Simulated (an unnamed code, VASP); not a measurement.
LiH: VASP beside the unnamed code

Contents of INCAR:

```
SYSTEM = LiH
  ALGO = Normal
  EDIFF = 1E-6
  EDIFFG = -0.01
  ENCUT = 600
  GGA = PE
  IBRION = 2
  ISIF = 3
  ISMEAR = 0
  LASPH = .True.
  LCHARG = .False.
  LREAL = .False.
  LWAVE = .False.
  NELM = 60
  NSW = 80
  PREC = Accurate
  SIGMA = 0.02
```

The input KPOINTS:

```
k-points
0
Gamma
  10 10 10
  0 0 0
```

POSCAR

```
LiH
1.0
    0.0000000000      2.2594073064      2.2594073064
    2.2594073064      0.0000000000      2.2594073064
    2.2594073064      2.2594073064      0.0000000000
Li H
1 1
Direct
    0.0000000000      0.0000000000      0.0000000000
    0.5000000000      0.5000000000      0.5000000000
```

Input for the unnamed code:

```yaml
crystal:
  lattice:
    - [0.0, 2.2594073064, 2.2594073064]
    - [2.2594073064, 0.0, 2.2594073064]
    - [2.2594073064, 2.2594073064, 0.0]
  atoms:
    - { symbol: Li, position: [0.0, 0.0, 0.0] }
    - { symbol: H, position: [0.5, 0.5, 0.5] }
basis:
  ecutwfc: 420
kpoints:
  mp_grid: { grid: [10, 10, 10] }
hamiltonian:
  xc: pbe
scf:
  occupations: { method: gaussian, width: 0.02 }
output:
  forces: true
  stress: true
  eigenvalues: true
relax:
  adjacent_minimum: "off"
  f_tol: 0.01
  max_steps: 60
  cell: { stress_tol: 0.1 }
```

Alike in both runs: task relaxation of cell and atoms; functional PBE; k mesh 10 × 10 × 10; occupations gaussian, width 0.02 eV; no spin polarisation.

```csv
,VASP,unnamed code
version,VASP 6.6.1,unnamed code
potentials or method,"VASP PAW PBE potentials, release 64 (Li_sv, H)","scalar-relativistic, plane waves, PAW"
plane-wave cutoff (eV),600,420
valence electrons in the cell,4,4
```

The unnamed code gave:

| Property | Result |
| --- | --- |
| gap on the k mesh at the Fermi level, each at its own relaxed structure (eV) | 2.99 |
| relaxed volume (Å³/atom) | 8.05 |
| relaxed cell length with the largest relative difference (Å) | 2.834 |
| energy change over the relaxation (meV/atom) | -101 |

Q: Estimate VASP's values.

A: gap on the k mesh at the Fermi level, each at its own relaxed structure (eV): 2.98; relaxed volume (Å³/atom): 8.01; relaxed cell length with the largest relative difference (Å): 2.829; energy change over the relaxation (meV/atom): -105.

Caveats: the cutoff is under 1.25 times the usual one of these potentials, so pressure, stress and relaxed cells hold a basis-set (Pulay) error (VASP); the volume moved by over 15 % (VASP). A k mesh can miss the band edges.
